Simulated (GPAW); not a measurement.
Crystal: PbO (Litharge).

```
CELL_PARAMETERS angstrom
3.99000 0.00000 0.00000
0.00000 3.99000 0.00000
0.00000 0.00000 5.01000
ATOMIC_POSITIONS crystal
Pb 0.50000 0.00000 0.76000
Pb 0.00000 0.50000 0.24000
O 0.50000 0.50000 0.00000
O 0.00000 0.00000 0.00000
```

Program: GPAW 26.7.0. Alike in all runs: cell as given; smearing fermi-dirac 0.05 eV.

Question: Order these runs on this cell by their pressure, lowest first.
A. level LDA; potentials or basis the program's PAW data sets (release 1.2.1) made for this functional, pw; spin off; k mesh 6 × 6 × 5; cutoff (eV) 600; maxiter 120
B. level PBEsol; potentials or basis PAW data sets generated in the run's folder for this functional, pw; spin SOC, no magnetisation; k mesh 4 × 4 × 4; cutoff (eV) 800; maxiter 150; band path GXMGZRAZ,XR,MA; band points 60; spin axis theta (degrees) 90; spin axis phi (degrees) 0
C. level PBE; potentials or basis PAW data sets generated in the run's folder for this functional, pw; spin off; k mesh 4 × 4 × 4; cutoff (eV) 800; maxiter 150; band path GXMGZRAZ,XR,MA; band points 80
D. level RPBE; potentials or basis the program's PAW data sets (release 1.2.1) made for this functional, pw; spin SOC, no magnetisation; k mesh 4 × 4 × 4; cutoff (eV) 800; maxiter 150; band path GXMGZRAZ,XR,MA; band points 80; spin axis theta (degrees) 0; spin axis phi (degrees) 0

Answer: A (-6.6 GPa), B (-1.6 GPa), C (2.3 GPa), D (4.9 GPa).

Caveats: spin-orbit coupling was added after a scalar SCF, so levels and gaps hold it while energy, forces, pressure and moments don't (some runs); the cutoff is short for stress and forces, so pressures can be off by a GPa or more (some runs).

Wall time of the runs with 4 atoms in the input: RPBE band structure, 90 s; LDA single point, 97 s; PBE band structure, 2.1 min; PBEsol band structure, 3.5 min. They ran on one thread of various AMD EPYC and Intel Xeon processors. Each time covers all that its run computed. The hosts were shared with other jobs, which can slow a run.
